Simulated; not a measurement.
The system is W.

```
CELL_PARAMETERS angstrom
0.00000 2.03000 2.03000
2.03000 0.00000 2.03000
2.03000 2.03000 0.00000
ATOMIC_POSITIONS crystal
W 0.00000 0.00000 0.00000
```

This isn't the form of W at room conditions, which is bcc.

Base run:

- Program: an electronic-structure code
- Functional: PBEsol
- Potentials or basis: all-electron LAPW, non-relativistic
- Cutoff: 249 eV
- Density cutoff: 994 eV
- Basis error allowed: 0.001 eV/atom
- k mesh: 11 × 11 × 11
- Occupations: fermi-dirac, width 0.05 eV
- Spin: no spin polarisation

Its results: pressure 0.5 GPa.

Q: After a change of settings the same cell gave: pressure -12.5 GPa. Which change was it?
A. potentials or basis from all-electron LAPW, non-relativistic to all-electron LAPW, inner shells corrected to Dirac's equation
B. functional from PBEsol to r2SCAN; potentials or basis from all-electron LAPW, non-relativistic to all-electron LAPW, scalar-relativistic
C. functional from PBEsol to LDA; potentials or basis from all-electron LAPW, non-relativistic to all-electron LAPW, scalar-relativistic

A: A.

Caveats: relativity is left out, which matters for the heavier elements (some runs).

Not every run made on this cell is shown here.

Wall time of the runs: PBEsol single point, 4.9 s; PBEsol band structure (4 runs), 7.5 to 9 s each; LDA band structure, 8.4 s; r2SCAN band structure, 13 s. They ran on one thread of various AMD EPYC, Arm Neoverse and Intel Xeon processors. The times give a sense of scale, and aren't a controlled comparison. The hosts were shared, so the times are rough. The program was a development build.
